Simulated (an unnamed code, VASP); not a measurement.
# Two plane-wave programs on Hf2O

```
Hf O
1.0
     3.18721    0.00000    0.00000
    -1.59361    2.76021    0.00000
     0.00000    0.00000   11.10483
Hf O
4 2
Direct
  0.66667 0.33333 0.89940
  0.33333 0.66667 0.39940
  0.66667 0.33333 0.60060
  0.33333 0.66667 0.10060
  0.00000 0.00000 0.75000
  0.00000 0.00000 0.25000
```

Alike in both runs: task single point; functional PBE; k mesh 6 × 6 × 2; occupations gaussian, width 0.1 eV; no spin polarisation.

|  | VASP | unnamed code |
| --- | --- | --- |
| version | VASP 6.6.1 | unnamed code |
| potentials or method | VASP PAW PBE potentials, release 64 (Hf_pv, O) | scalar-relativistic, plane waves, PAW |
| plane-wave cutoff (eV) | 520 | 420 |
| valence electrons in the cell | 52 | 116 |

|  | VASP | unnamed code | unnamed code less VASP |
| --- | --- | --- | --- |
| gap on the k mesh at the Fermi level (eV) | none | none | - |
| pressure (GPa) | -3.3 | -2.2 | +1.14 |
| largest component of the traceless stress (GPa) | 1.99 | 1.78 | -0.210 |
| rms of the force components (eV/Å) | 1.128 | 1.125 | -0.0030 |

Atom by atom the forces differ by 0.003 eV/Å (rms over components). A gap of «none» marks a metal or a gap that the smearing closes. The two sets of potentials don't hold the same shells in valence.

Caveats: the k mesh is coarse (spacing up to 0.38 Å⁻¹), so the values aren't converged; forces of over 1 eV/Å show positions far from the minimum, so gaps and moduli don't describe the material at rest. The runs have no spin-orbit coupling, so splittings on Hf are missing.

Run times:

- unnamed code: 4.6 s of wall time on 1 thread of an Intel Xeon at 2.7 GHz, started by `dft run input.yaml --threads 1 --pin off --max-ram 2560MiB --backend cpu --events-out ev --progress --plain --runs-dir out`.

Each run was timed once on a shared host, so it is rough. A time includes anything else that the run computed. The unnamed code was a development build.
